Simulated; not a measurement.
**CsI₃: estimating a transition pressure**

Computed with an electronic-structure code, DFT PBE, scalar-relativistic, plane waves, PAW. Settings: cutoff 420 eV, Γ-centred meshes spaced at most about 0.3 Å⁻¹, and about 0.25 Å⁻¹ or finer for metals (2π included), Gaussian smearing. No spin polarisation.

Temperature and zero-point effects are left out. All cells are relaxed at this level.

| form | space group | conventional cell | V (Å³/atom) | E over A (meV/atom) |
| --- | --- | --- | --- | --- |
| A | Pnma (No. 62) | a = 11.274 Å, b = 7.230 Å, c = 10.511 Å | 53.55 | 0 |
| B | Pm-3n (No. 223) | a = 6.966 Å | 42.26 | 201 |

Task: Estimate the pressure at which B overtakes A in enthalpy, neglecting compression.

Result: With H = E + PV and fixed volumes, the enthalpies cross at P = ΔE/(V_A − V) for a denser form of volume V). For B: 0.201 eV / 11.29 Å³ = 0.0178 eV/Å³ = 2.9 GPa. (1 eV/Å³ = 160.2 GPa.) The more open form is usually the softer one, so ΔV shrinks under load and the true crossing tends to lie higher; dense phases that weren't computed may step in before it.

Origin: A, reached from a cell as deposited in COD, among other starts; B, invented. These runs have no spin–orbit coupling, which can matter for I. A magnetic state wasn't ruled out in cells without spin, among them Pm-3n.
